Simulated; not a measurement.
Crystal: TiTeSe.

```
Te Se Ti
1.0
     3.68513    0.00000    0.00000
    -1.84256    3.19141    0.00000
     0.00000    0.00000    6.63475
Te Se Ti
1 1 1
Direct
  0.66667 0.33333 0.25167
  0.33333 0.66667 0.76962
  0.00000 0.00000 0.97872
```

The cell comes from a database or a generator and needn't be the stable form of this composition.

Base run:

```yaml
Program: an electronic-structure code
Functional: PBEsol
Potentials_or_basis: built-in PAW
Cutoff: "420 eV (not typed: the program's choice for these potentials)"
k_mesh: 8 × 8 × 4
Occupations: fermi-dirac, width 0.05 eV
Spin: no spin polarisation
Hubbard_terms: Ti d U = 1 eV
```

Its results: band gap on the k mesh none (metal or under the smearing width); pressure -2.0 GPa; largest force 0.037 eV/Å.

Question: The run is repeated on the same cell with these changes: hubbard terms from Ti d U = 1 eV to Ti d U = 4 eV. What comes out?

Answer: Band gap on the k mesh none (metal or under the smearing width); pressure 0.5 GPa; largest force 0.294 eV/Å.

Caveats: spin-orbit coupling is left out, which moves the levels of the heavy elements; this functional lacks dispersion, which binds the layers, so the pressure and a relaxed spacing across them are unreliable; U without spin polarisation on a metal has little footing; the PAW data sets come from PBE, with cores solved anew for the run's functional, which leaves a small shift of forces and pressure.

Time and hardware: of two timed runs behind this (PBEsol+U band structure; inputs of 3 atoms), the shorter took 16 s of wall time and the longer 20 s, on 2 threads of Arm Neoverse V1. Launch command: `dft run input.yaml --threads 2 --pin off --max-ram 5632MiB --backend cpu --events-out ev --progress --plain --runs-dir out`. The hosts were shared with other jobs. The program was a development build.
